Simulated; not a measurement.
B2W: relaxation of cell and atoms with PBEsol+U

Crystal: B2W.

```
CELL_PARAMETERS angstrom
3.02000 0.00000 0.00000
-1.51000 2.61540 0.00000
0.00000 0.00000 3.05000
ATOMIC_POSITIONS crystal
W 0.00000 0.00000 0.00000
B 0.66667 0.33333 0.50000
B 0.33333 0.66667 0.50000
```

```
Program             : unnamed code
Task                : relaxation of cell and atoms
Functional          : PBEsol
Potentials or basis : built-in PAW
Cutoff              : 420 eV (not typed: the program's choice for these potentials)
k mesh              : 10 × 10 × 9
Occupations         : fermi-dirac, width 0.05 eV
Spin                : no spin polarisation
Hubbard terms       : W d U = 1 eV
Hubbard projectors  : ortho-atomic (the default)
Double counting     : fll (the default)
```

* Relaxed volume: 8.67 Å³/atom
* Relaxed cell: a = 3.014 Å, b = 3.014 Å, c = 3.308 Å, α = 90.00°, β = 90.00°, γ = 120.00°
* Space group after relaxing (to 0.05 Å): P6/mmm (No. 191)
* Energy gained by relaxing: 74.6 meV/atom
* Ionic steps: 9
* Pressure after relaxing: 0.0 GPa
* Band gap on the k mesh: none (metal or under the smearing width)

Step by step:
| step | energy change (eV) | largest force (eV/Å) | volume (Å³) |
| --- | --- | --- | --- |
| 1 | 0.0000 | 0.0000 | 24.09 |
| 2 | -0.1953 | 0.0000 | 25.80 |
| 3 | -0.2087 | 0.0000 | 25.99 |
| 4 | -0.2189 | 0.0000 | 26.04 |
| 5 | -0.2193 | 0.0000 | 26.02 |
| 6 | -0.2193 | 0.0000 | 26.01 |
| 7 | -0.2239 | 0.0000 | 26.01 |
| 8 | -0.2239 | 0.0000 | 26.02 |
| 9 | -0.2239 | 0.0000 | 26.02 |

Final structure:
```
CELL_PARAMETERS angstrom
3.01372 0.00000 0.00000
-1.50686 2.60996 0.00000
0.00000 0.00000 3.30826
ATOMIC_POSITIONS crystal
W 0.00000 0.00000 0.00000
B 0.66667 0.33333 0.50000
B 0.33333 0.66667 0.50000
```

Levels at points of the mesh, in eV from the Fermi level:
| k point | band 6 | band 7 | band 8 | band 9 | band 10 | band 11 | band 12 | band 13 | band 14 |
| --- | --- | --- | --- | --- | --- | --- | --- | --- | --- |
| (0.00, 0.00, 0.00) | -5.78 | -5.05 | -5.05 | -4.30 | 0.48 | 0.48 | 2.49 | 2.49 | 4.13 |
| (0.00, -0.50, 0.00) | -10.73 | -6.43 | -5.62 | -4.86 | -0.58 | 1.21 | 2.09 | 2.77 | 5.16 |

Eigenvalues of the final occupation matrices:
```tsv
site	spin	trace	eigenvalues
site 1	1	2.47	0.46 0.46 0.51 0.51 0.53
```

Wall time 14 s on 2 threads of Arm Neoverse V2, with other jobs on the host, peak memory 0.34 GiB.

Caveat: the plane-wave basis is chosen anew once the cell has moved, so the energies of steps on either side of that aren't comparable; U without spin polarisation on a metal has little footing; the PAW data sets come from PBE, with cores solved anew for the run's functional, which leaves a small shift of forces and pressure; the U is typed as a test and isn't derived for this compound. The run has no spin-orbit coupling, so splittings on W are missing.
